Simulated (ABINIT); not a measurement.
Runs of ABINIT 10.8.3 (patched build) on ZrS. It takes space group Fm-3m (No. 225, cubic). The conventional cell has a = 5.250 Å, b = 5.250 Å, c = 5.250 Å, α = 90.00°, β = 90.00°, γ = 90.00°. Zr (site symmetry m-3m) has 6 S at 2.62 Å as nearest neighbours. S (site symmetry m-3m) is surrounded by 6 Zr at 2.62 Å. 

| task | level | potentials or basis | k mesh | dispersion computed by | mesh quality | gap on the mesh (eV) | pressure (GPa) | V0 of scaled cells (Å³/atom) | B0 (GPa) |
| --- | --- | --- | --- | --- | --- | --- | --- | --- | --- |
| single point | LDA | JTH PAW LDA v2.0 | 12 × 12 × 12 | - | not flagged | none | -9.3 | - | - |
| equation of state | revPBE+D4 | JTH PAW PBE v2.0 | 9 × 9 × 9 | dftd4 4.3.1 | not flagged | - | - | 17.31 | 142 |
| single point | PBEsol | JTH PAW PBE v2.0 | 5 × 5 × 5 | - | coarse | none | -7.2 | - | - |
| band structure | PBEsol | JTH PAW PBE v2.0 | 9 × 9 × 9 | - | not flagged | none | (a) | - | - |
| equation of state | rPW86PBE | JTH PAW PBE v2.0 | 9 × 9 × 9 | - | not flagged | - | - | 18.80 | (b) |

Alike in all rows: no spin polarisation; cell as given; cutoff (eV) 544; smearing fermi-dirac 0.05 eV.

Problem. Estimate the missing entries.

Solution. (a) -6.7; (b) 118.

Caveats: some runs use coarse meshes; the PAW data sets were made with another functional, which shifts forces and pressure a little (some runs); pressures at fixed basis lie under the slope of the energies (some runs).

A k mesh can miss the band edges, and the runs leave out spin-orbit coupling on Zr.

A gap of «none» marks a metal or a gap under the smearing width.

Runs at the PBE level aren't shown here.

Wall times with 2 atoms in the input: PBEsol single point, 10 s; LDA single point, 22 s; PBEsol band structure, 39 s; revPBE+D4 equation of state, 99 s; rPW86PBE equation of state, 1.8 min. They ran on one thread of Arm Neoverse V1 or Arm Neoverse V2. Launch command of the longest: `abinit run.abi > log 2>&1`. Each time covers all that its run computed. The hosts were shared with other jobs.
